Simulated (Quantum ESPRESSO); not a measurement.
# EuCoO3 (Pm-3m) in Quantum ESPRESSO: reference runs

Reference runs on EuCoO3: the cell as given and a disturbed copy.

Everything below comes from runs of Quantum ESPRESSO 7.5. Logs are shortened: lines on timing, memory, paths and dates and some standing lists are left out, and cuts for length are marked.

### 1 The structure

It takes space group Pm-3m (No. 221, cubic). The conventional cell has a = 3.770 Å, b = 3.770 Å, c = 3.770 Å, α = 90.00°, β = 90.00°, γ = 90.00°. Eu (site symmetry m-3m) has 12 O at 2.67 Å as nearest neighbours. Co (site symmetry m-3m) has 6 O at 1.89 Å as nearest neighbours. O (site symmetry 4/mmm) is surrounded by 2 Co at 1.89 Å.

The cell comes from a database or a generator and needn't be the stable form of this composition.

### 2 Single point, PBE, collinear spin, ferromagnetic start

pw.in reads:

```
&CONTROL
  calculation = 'scf'
  prefix = 'pwscf'
  outdir = './tmp'
  pseudo_dir = './pseudo'
  tprnfor = .true.
  tstress = .true.
  disk_io = 'low'
/
&SYSTEM
  ibrav = 0
  nat = 5
  ntyp = 3
  ecutwfc = 55
  ecutrho = 440
  nbnd = 39
  occupations = 'smearing'
  smearing = 'fd'
  degauss = 0.00367493
  nspin = 2
  starting_magnetization(1) = 0.4118
  starting_magnetization(2) = 0.1176
  starting_magnetization(3) = 0
/
&ELECTRONS
  conv_thr = 1d-09
  electron_maxstep = 120
  mixing_beta = 0.3
/
ATOMIC_SPECIES
Eu   151.9640 Eu.paw.z_17.atompaw.wentzcovitch.v1.2.upf
Co    58.9332 Co_pbe_v1.2.uspp.F.UPF
O     15.9990 O.pbe-n-kjpaw_psl.0.1.UPF
CELL_PARAMETERS angstrom
   3.7701150000    0.0000000000    0.0000000000
   0.0000000000    3.7701150000    0.0000000000
   0.0000000000    0.0000000000    3.7701150000
ATOMIC_POSITIONS crystal
Eu     0.5000000000    0.5000000000    0.5000000000
Co     0.0000000000    0.0000000000    0.0000000000
O      0.0000000000    0.0000000000    0.5000000000
O      0.0000000000    0.5000000000    0.0000000000
O      0.5000000000    0.0000000000    0.0000000000
K_POINTS automatic
7 7 7 0 0 0
```

pp_density.in reads:

```
&INPUTPP
  prefix = 'pwscf'
  outdir = './tmp'
  filplot = 'density.dat'
  plot_num = 0
/
&PLOT
  nfile = 1
  filepp(1) = 'density.dat'
  iflag = 3
  output_format = 6
  fileout = 'density.cube'
/
```

pp_potential.in reads:

```
&INPUTPP
  prefix = 'pwscf'
  outdir = './tmp'
  filplot = 'potential.dat'
  plot_num = 11
/
&PLOT
  nfile = 1
  filepp(1) = 'potential.dat'
  iflag = 3
  output_format = 6
  fileout = 'potential.cube'
/
```

pp_spin.in reads:

```
&INPUTPP
  prefix = 'pwscf'
  outdir = './tmp'
  filplot = 'spin.dat'
  plot_num = 6
/
&PLOT
  nfile = 1
  filepp(1) = 'spin.dat'
  iflag = 3
  output_format = 6
  fileout = 'spin.cube'
/
```

Potentials or basis: SSSP 1.3 efficiency PBE.

Started as:

```bash
OMP_NUM_THREADS=1 pw.x -in pw.in > pw.out
OMP_NUM_THREADS=1 pp.x -in pp_density.in > pp_density.out
OMP_NUM_THREADS=1 pp.x -in pp_potential.in > pp_potential.out
OMP_NUM_THREADS=1 pp.x -in pp_spin.in > pp_spin.out
```

pw.out:

```text
This program is part of the open-source Quantum ESPRESSO suite
     for quantum simulation of materials; please cite
         "P. Giannozzi et al., J. Phys.:Condens. Matter 21 395502 (2009);
         "P. Giannozzi et al., J. Phys.:Condens. Matter 29 465901 (2017);
         "P. Giannozzi et al., J. Chem. Phys. 152 154105 (2020);
     in publications or presentations arising from this work. More details at

     file Eu.paw.z_17.atompaw.wentzcovitch.v1.2.upf: wavefunction(s)  6S 0P 5D 0D 4F 0F renormalized
     file O.pbe-n-kjpaw_psl.0.1.UPF: wavefunction(s)  2P renormalized
     Message from routine setup:
     using ibrav=0 with symmetry is DISCOURAGED, use correct ibrav instead

     G-vector sticks info
     --------------------
     sticks:   dense  smooth     PW     G-vecs:    dense   smooth      PW
     Sum        1781     885    261                56259    19933    3191

     Using Slab Decomposition

     bravais-lattice index     =            0
     lattice parameter (alat)  =       7.1245  a.u.
     unit-cell volume          =     361.6266 (a.u.)^3
     number of atoms/cell      =            5
     number of atomic types    =            3
     number of electrons       =        52.00
     number of Kohn-Sham states=           39
     kinetic-energy cutoff     =      55.0000  Ry
     charge density cutoff     =     440.0000  Ry
     scf convergence threshold =      1.0E-09
     mixing beta               =       0.3000
     number of iterations used =            8  plain     mixing
     Exchange-correlation= SLA  PW   PBX  PBC
                           (   1   4   3   4   0   0   0)

     celldm(1)=   7.124485  celldm(2)=   0.000000  celldm(3)=   0.000000
     celldm(4)=   0.000000  celldm(5)=   0.000000  celldm(6)=   0.000000

     crystal axes: (cart. coord. in units of alat)
               a(1) = (   1.000000   0.000000   0.000000 )
               a(2) = (   0.000000   1.000000   0.000000 )
               a(3) = (   0.000000   0.000000   1.000000 )

     reciprocal axes: (cart. coord. in units 2 pi/alat)
               b(1) = (  1.000000  0.000000  0.000000 )
               b(2) = (  0.000000  1.000000  0.000000 )
               b(3) = (  0.000000  0.000000  1.000000 )

     PseudoPot. # 1 for Eu read from file:
     Eu.paw.z_17.atompaw.wentzcovitch.v1.2.upf
     Pseudo is Projector augmented-wave + core cor, Zval = 17.0
     Generated using ATOMPAW code
     Shape of augmentation charge: BESSEL
     Using radial grid of 1109 points,  8 beta functions with:
                l(1) =   0
                l(2) =   0
                l(3) =   1
                l(4) =   1
                l(5) =   2
                l(6) =   2
                l(7) =   3
                l(8) =   3
     Q(r) pseudized with 0 coefficients

     PseudoPot. # 2 for Co read from file:
     Co_pbe_v1.2.uspp.F.UPF
     Pseudo is Ultrasoft + core correction, Zval = 17.0
     Generated by new atomic code, or converted to UPF format
     Using radial grid of  863 points,  6 beta functions with:
                l(1) =   0
                l(2) =   0
                l(3) =   1
                l(4) =   1
                l(5) =   2
                l(6) =   2
     Q(r) pseudized with  8 coefficients,  rinner =    1.200   1.200   1.200
                                                       1.200   1.200

     PseudoPot. # 3 for O  read from file:
     O.pbe-n-kjpaw_psl.0.1.UPF
     Pseudo is Projector augmented-wave + core cor, Zval =  6.0
     Generated using "atomic" code by A. Dal Corso  v.5.0.99 svn rev. 10869
     Shape of augmentation charge: BESSEL
     Using radial grid of 1095 points,  4 beta functions with:
                l(1) =   0
                l(2) =   0
                l(3) =   1
                l(4) =   1
     Q(r) pseudized with 0 coefficients

     atomic species   valence    mass     pseudopotential
     Eu               17.00   151.96400     Eu( 1.00)
     Co               17.00    58.93320     Co( 1.00)
     O                 6.00    15.99900     O ( 1.00)

     Starting magnetic structure
     atomic species   magnetization
     Eu              0.412
     Co              0.118
     O               0.000

     48 Sym. Ops., with inversion, found

   Cartesian axes

     site n.     atom                  positions (alat units)
         1        Eu     tau(   1) = (   0.5000000   0.5000000   0.5000000  )
         2        Co     tau(   2) = (   0.0000000   0.0000000   0.0000000  )
         3        O      tau(   3) = (   0.0000000   0.0000000   0.5000000  )
         4        O      tau(   4) = (   0.0000000   0.5000000   0.0000000  )
         5        O      tau(   5) = (   0.5000000   0.0000000   0.0000000  )

     number of k points=    20  Fermi-Dirac smearing, width (Ry)=  0.0037
                       cart. coord. in units 2pi/alat
        k(    1) = (   0.0000000   0.0000000   0.0000000), wk =   0.0029155
        k(    2) = (   0.0000000   0.0000000   0.1428571), wk =   0.0174927
        k(    3) = (   0.0000000   0.0000000   0.2857143), wk =   0.0174927
        k(    4) = (   0.0000000   0.0000000   0.4285714), wk =   0.0174927
        k(    5) = (   0.0000000   0.1428571   0.1428571), wk =   0.0349854
        k(    6) = (   0.0000000   0.1428571   0.2857143), wk =   0.0699708
[... 12 lines left out ...]
        k(   19) = (   0.2857143   0.4285714   0.4285714), wk =   0.0699708
        k(   20) = (   0.4285714   0.4285714   0.4285714), wk =   0.0233236

     Dense  grid:    56259 G-vectors     FFT dimensions: (  48,  48,  48)

     Smooth grid:    19933 G-vectors     FFT dimensions: (  36,  36,  36)

     Check: negative core charge=   -0.000012
     Generating pointlists ...
     new r_m :   0.2917 (alat units)  2.0781 (a.u.) for type    1
     new r_m :   0.2063 (alat units)  1.4694 (a.u.) for type    2
     new r_m :   0.2063 (alat units)  1.4694 (a.u.) for type    3

     Initial potential from superposition of free atoms

     starting charge      50.9953, renormalised to      52.0000
     Starting wfcs are   57 randomized atomic wfcs

     Self-consistent Calculation

     iteration #  1     ecut=    55.00 Ry     beta= 0.30
     Davidson diagonalization with overlap
     ethr =  1.00E-02,  avg # of iterations =  2.1

     total energy              =   -1064.44102211 Ry
     estimated scf accuracy    <       5.31442610 Ry

     total magnetization       =     9.59 Bohr mag/cell
     absolute magnetization    =     9.63 Bohr mag/cell

     iteration #  2     ecut=    55.00 Ry     beta= 0.30
     Davidson diagonalization with overlap
     ethr =  1.00E-02,  avg # of iterations =  2.0

     total energy              =   -1064.51140113 Ry
     estimated scf accuracy    <      27.21910710 Ry

     total magnetization       =     2.00 Bohr mag/cell
     absolute magnetization    =     2.42 Bohr mag/cell
[... 321 lines left out ...]
     iteration # 35     ecut=    55.00 Ry     beta= 0.30
     Davidson diagonalization with overlap
     ethr =  7.87E-10,  avg # of iterations =  1.0

     total energy              =   -1066.28975155 Ry
     estimated scf accuracy    <          9.3E-09 Ry

     total magnetization       =     7.87 Bohr mag/cell
     absolute magnetization    =     7.96 Bohr mag/cell

     iteration # 36     ecut=    55.00 Ry     beta= 0.30
     Davidson diagonalization with overlap
     ethr =  1.80E-11,  avg # of iterations =  1.5

     Magnetic moment per site  (integrated on atomic sphere of radius R)
     atom   1 (R=0.292)  charge= 13.8600  magn=  6.2996
     atom   2 (R=0.206)  charge= 14.0009  magn=  1.2844
     atom   3 (R=0.206)  charge=  5.2104  magn=  0.0128
     atom   4 (R=0.206)  charge=  5.2104  magn=  0.0128
     atom   5 (R=0.206)  charge=  5.2104  magn=  0.0128

     End of self-consistent calculation

 ------ SPIN UP ------------

          k = 0.0000 0.0000 0.0000 (  2517 PWs)   bands (ev):

   -82.7199 -45.9610 -45.9610 -45.9610 -26.8977  -5.3746  -5.3746  -5.3746
    -5.3180  -3.5395  -3.5395   8.9195   8.9195   8.9195  11.2600  11.2600
    11.2600  11.4389  11.4389  11.4389  12.4977  12.4977  12.5571  12.5571
    12.5571  13.6861  13.8931  13.8931  13.8931  14.2713  14.2713  14.2713
    16.9218  16.9218  19.3088  19.5716  19.5716  19.5716  24.6160

          k = 0.0000 0.0000 0.1429 (  2485 PWs)   bands (ev):

   -82.7199 -45.9613 -45.9609 -45.9609 -26.8940  -5.9126  -5.3644  -5.3644
    -4.7962  -3.5275  -3.4629   8.5825   8.9104   8.9104  10.6729  10.6729
    11.2307  11.2654  11.5614  11.8585  11.8585  12.4998  12.6378  12.6378
    13.5289  13.6901  13.8385  13.8800  13.8800  14.1498  14.2420  14.2420
    17.3147  17.4254  19.5820  19.8510  19.9402  19.9402  24.9524

          k = 0.0000 0.0000 0.2857 (  2497 PWs)   bands (ev):
[... 129 lines left out ...]
   -82.7198 -45.9623 -45.9623 -45.9617 -26.8509  -5.9194  -5.8425  -5.5283
    -3.8794  -3.5121  -3.4949   6.8942   7.8682   8.1713   8.2745   8.7438
     8.7460  12.1179  12.1748  12.6374  13.1155  13.1793  13.1818  13.7247
    13.7512  13.7553  13.7863  14.0587  14.0919  14.2231  15.8885  16.8774
    19.4326  19.8037  19.8273  20.6550  21.3749  24.0826  27.0874

          k = 0.4286 0.4286 0.4286 (  2479 PWs)   bands (ev):

   -82.7198 -45.9622 -45.9622 -45.9622 -26.8451  -5.7470  -5.6653  -5.6653
    -3.7433  -3.7433  -3.7326   6.6011   7.8748   7.8748   8.4450   8.5648
     8.5648  12.5689  12.5689  12.6281  13.2524  13.2790  13.2790  13.7442
    13.7832  13.7832  13.7838  14.2015  14.2015  14.2971  16.8649  16.8649
    19.0944  19.1756  19.1756  21.1460  21.1460  23.5358  27.8380

 ------ SPIN DOWN ----------

          k = 0.0000 0.0000 0.0000 (  2517 PWs)   bands (ev):

   -80.9026 -44.2171 -44.2171 -44.2171 -24.0452  -5.2468  -3.4801  -3.4801
    -3.2908  -3.2908  -3.2908   9.0392   9.0392   9.0392  11.6827  11.6827
    11.6827  12.5899  12.5899  12.5899  12.6430  12.6430  12.6430  14.1314
    14.1314  17.6907  17.6907  18.4660  18.5597  18.5597  18.5597  18.6080
    18.6080  18.6080  19.8469  20.5644  20.5644  20.5644  25.1111

          k = 0.0000 0.0000 0.1429 (  2485 PWs)   bands (ev):

   -80.9026 -44.2175 -44.2171 -44.2171 -24.0402  -5.3359  -3.7927  -3.4683
    -3.2764  -3.2764  -2.8307   8.7881   9.0303   9.0303  11.2435  11.2435
    11.4498  11.9506  12.3477  12.3477  12.6010  13.2469  13.2469  14.1361
    14.7723  17.9334  17.9849  18.4646  18.5237  18.5237  18.6015  18.6015
    18.6736  18.7219  20.3848  20.5707  20.9272  20.9272  25.4380

          k = 0.0000 0.0000 0.2857 (  2497 PWs)   bands (ev):
[... 129 lines left out ...]
   -80.9025 -44.2187 -44.2187 -44.2180 -23.9828  -4.6368  -4.4153  -3.8368
    -3.4345  -2.8501  -2.7549   6.9974   8.5034   8.6226   8.8010   9.2470
     9.2475  12.3431  12.3999  12.8836  14.3476  14.3697  14.3994  16.9560
    17.8954  18.3746  18.3770  18.4126  18.4218  18.4463  18.4863  18.4881
    20.2638  20.6427  20.6686  21.7165  22.5345  24.8069  27.6626

          k = 0.4286 0.4286 0.4286 (  2479 PWs)   bands (ev):

   -80.9025 -44.2187 -44.2187 -44.2187 -23.9751  -4.2719  -3.9607  -3.9607
    -3.3934  -3.3934  -3.1438   6.6685   8.5117   8.5117   8.9473   9.0894
     9.0894  12.8331  12.8331  12.9403  14.5000  14.5183  14.5183  17.8871
    17.8871  18.4035  18.4035  18.4116  18.4710  18.4710  18.5128  18.5243
    19.8888  19.9683  19.9683  22.3163  22.3163  24.2639  28.4383

     the Fermi energy is    14.1936 ev

!    total energy              =   -1066.28975155 Ry
     estimated scf accuracy    <          2.6E-10 Ry
     smearing contrib. (-TS)   =      -0.00669531 Ry
     internal energy E=F+TS    =   -1066.28305623 Ry

     The total energy is F=E-TS. E is the sum of the following terms:
     one-electron contribution =    -260.90060555 Ry
     hartree contribution      =     170.62414092 Ry
     xc contribution           =     -76.22228015 Ry
     ewald contribution        =    -414.19745283 Ry
     one-center paw contrib.   =    -485.58685862 Ry

     total magnetization       =     7.87 Bohr mag/cell
     absolute magnetization    =     7.96 Bohr mag/cell

     convergence has been achieved in  36 iterations

     Forces acting on atoms (cartesian axes, Ry/au):

     atom    1 type  1   force =     0.00000000    0.00000000    0.00000000
     atom    2 type  2   force =     0.00000000    0.00000000    0.00000000
     atom    3 type  3   force =     0.00000000    0.00000000    0.00000000
     atom    4 type  3   force =     0.00000000    0.00000000    0.00000000
     atom    5 type  3   force =     0.00000000    0.00000000    0.00000000

     Total force =     0.000000     Total SCF correction =     0.000000

     Computing stress (Cartesian axis) and pressure

          total   stress  (Ry/bohr**3)                   (kbar)     P=       28.87
   0.00019628   0.00000000   0.00000000           28.87        0.00        0.00
   0.00000000   0.00019628   0.00000000            0.00       28.87        0.00
   0.00000000   0.00000000   0.00019628            0.00        0.00       28.87

=------------------------------------------------------------------------------=
   JOB DONE.
=------------------------------------------------------------------------------=
```

Run time: 2.4 min. Hardware: 1 thread of AMD EPYC 9R45 (Zen 5), shared host; peak memory 0.64 GiB.

What came out:

```yaml
Free_energy: -14507.6111 eV
Pressure: 2.9 GPa
Band_gap_on_the_k_mesh: none (metal or under the smearing width)
Net_moment: 7.87 μB per cell
Absolute_moment: 7.96 μB per cell
Site_moments: Eu +6.30; Co +1.28; O +0.01 μB
Valence_electrons_inside_the_program's_atomic_spheres: Eu 13.86; Co 14.00; O 5.21
```

Caveat: spin-orbit coupling is left out, which moves the levels of the heavy elements; without U or exact exchange the f levels are misplaced, which can close gaps and shift moments and volumes. With open d or f shells a metallic result of PBE can be an artefact of self-interaction; +U or a hybrid may open a gap.

### 3 Single point, PBE, collinear spin, ferromagnetic start (atoms moved at random, drawn with an rms of 0.05 Å)

Changes to pw.in since step 2:

```diff
@@ -7,3 +7,3 @@
   tstress = .true.
-  disk_io = 'low'
+  disk_io = 'nowf'
 /
@@ -38,7 +38,7 @@
 ATOMIC_POSITIONS crystal
-Eu     0.5000000000    0.5000000000    0.5000000000
-Co     0.0000000000    0.0000000000    0.0000000000
-O      0.0000000000    0.0000000000    0.5000000000
-O      0.0000000000    0.5000000000    0.0000000000
-O      0.5000000000    0.0000000000    0.0000000000
+Eu     0.4943700000    0.4976540000    0.4868210000
+Co    -0.0010840000    0.0051040000   -0.0041370000
+O     -0.0042490000   -0.0074420000    0.5018580000
+O      0.0104670000    0.4972170000   -0.0053740000
+O      0.5062120000    0.0047400000   -0.0128870000
 K_POINTS automatic
```

Potentials or basis: SSSP 1.3 efficiency PBE.

Started as:

```bash
OMP_NUM_THREADS=1 pw.x -in pw.in > pw.out
```

Wall time 8.3 min (1 thread of AMD EPYC 9R45 (Zen 5), shared host); peak memory 1.1 GiB.

The run converged. Its results:

```yaml
Free_energy: -14507.5864 eV
Pressure: 3.2 GPa
Largest_force: 0.565 eV/Å
Band_gap_on_the_k_mesh: none (metal or under the smearing width)
Net_moment: 7.87 μB per cell
Absolute_moment: 7.96 μB per cell
Site_moments: Eu +6.28; Co +1.27; O +0.01 μB
Valence_electrons_inside_the_program's_atomic_spheres: Eu 13.71; Co 13.91; O 5.13
```

Forces on the atoms (eV/Å):
```
Eu   0.061  0.078  0.127
Co   0.256 -0.411  0.157
O    0.089  0.015 -0.558
O    0.007  0.369  0.116
O   -0.413 -0.051  0.158
```

Stress tensor (GPa, compression positive):
```
 3.27 -0.03  0.02
-0.03  3.13  0.02
 0.02  0.02  3.07
```

Levels at points of the mesh, in eV from the Fermi level:
Spin up:
| k point | band 26 | band 27 | band 28 | band 29 | band 30 | band 31 | band 32 | band 33 | band 34 | band 35 |
| --- | --- | --- | --- | --- | --- | --- | --- | --- | --- | --- |
| (0.00, 0.00, 0.00) | -0.51 | -0.30 | -0.30 | -0.30 | 0.07 | 0.08 | 0.08 | 2.73 | 2.75 | 5.11 |
Spin down:
| k point | band 20 | band 21 | band 22 | band 23 | band 24 | band 25 |
| --- | --- | --- | --- | --- | --- | --- |
| (0.00, 0.00, 0.00) | -1.61 | -1.55 | -1.40 | -1.33 | -0.04 | -0.02 |

Caveat: spin-orbit coupling is left out, which moves the levels of the heavy elements; without U or exact exchange the f levels are misplaced, which can close gaps and shift moments and volumes. The state reached can hang on the start; a lower one may exist.
